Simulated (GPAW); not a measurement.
**VRu: relaxation of cell and atoms with PBE+U**

Crystal: VRu.

```xyz
2
Lattice="2.9900 0.0000 0.0000 0.0000 2.9900 0.0000 0.0000 0.0000 2.9900" Properties=species:S:1:pos:R:3 pbc="T T T"
Ru    0.0000    0.0000    0.0000
V     1.4950    1.4950    1.4950
```

```
Program             : GPAW 26.7.0
Task                : relaxation of cell and atoms
Functional          : PBE
Potentials or basis : GPAW PAW data sets (gpaw-data 1.2.1)
Cutoff              : 600 eV
Basis               : pw
k mesh              : 7 × 7 × 7
Occupations         : fermi-dirac, width 0.05 eV
Spin                : collinear spin, ferromagnetic start
Starting moments    : [1.0, 2.0] μB
Hubbard terms       : Ru d U = 8 eV, V d U = 8 eV
Maxiter             : 150
Optimizer           : BFGS
Fmax                : 0.02 eV/Å
Max steps           : 60
Convergence         : density=1e-05 forces=0.0001
```

```
Relaxed volume                         : 20.82 Å³/atom
Relaxed cell                           : a = 3.466 Å, b = 3.466 Å, c = 3.466 Å, α = 90.00°, β = 90.00°, γ = 90.00°
Space group after relaxing (to 0.05 Å) : Pm-3m (No. 221)
Energy gained by relaxing              : 991.5 meV/atom
Ionic steps                            : 6
Pressure after relaxing                : 0.0 GPa
Band gap on the k mesh                 : none (metal or under the smearing width)
Net moment                             : 1.04 μB per cell
Site moments                           : Ru -1.86; V +2.71 μB
```

Step by step:
| step | energy change (eV) | largest force (eV/Å) | pressure (GPa) | volume (Å³) |
| --- | --- | --- | --- | --- |
| 1 | 0.0000 | 0.0000 | 64.27 | 26.73 |
| 2 | -0.9893 | 0.0000 | 36.22 | 29.99 |
| 3 | -1.8453 | 0.0000 | 9.51 | 36.53 |
| 4 | -1.9710 | 0.0000 | 2.24 | 40.09 |
| 5 | -1.9825 | 0.0000 | 0.31 | 41.41 |
| 6 | -1.9829 | 0.0000 | 0.00 | 41.63 |

Final structure:
```cif
data_structure
_symmetry_space_group_name_H-M 'P 1'
_symmetry_Int_Tables_number 1
_cell_length_a 3.4658
_cell_length_b 3.4658
_cell_length_c 3.4658
_cell_angle_alpha 90.000
_cell_angle_beta 90.000
_cell_angle_gamma 90.000
_cell_volume 41.63
loop_
_atom_site_label
_atom_site_type_symbol
_atom_site_fract_x
_atom_site_fract_y
_atom_site_fract_z
_atom_site_occupancy
Ru1 Ru 0.00000 0.00000 0.00000 1
V1 V 0.50000 0.50000 0.50000 1
```

Levels at points of the mesh, in eV from the Fermi level:
Spin up:
```csv
k point,band 12,band 13,band 14,band 15,band 16,band 17,band 18,band 19
"(0.00, 0.00, 0.00)",-5.33,-0.76,-0.76,-0.76,0.61,0.61,6.15,6.15
```
Spin down:
```csv
k point,band 12,band 13,band 14,band 15,band 16,band 17
"(0.00, 0.00, 0.00)",-2.76,-2.76,-2.76,3.83,3.83,7.01
```

Wall time 3.2 min on 1 thread of Arm Neoverse V1, on a shared host, peak memory 0.32 GiB.

Caveat: each step starts from the last one's moments, so a moment once lost doesn't come back; the real-space grid changes only in steps as the cell moves; the electronic state changed during the relaxation; the volume moved by over 15 % at a fixed basis, so the end points are rough; the U is typed as a test and isn't derived for this compound. The state reached can hang on the start; a lower one may exist.
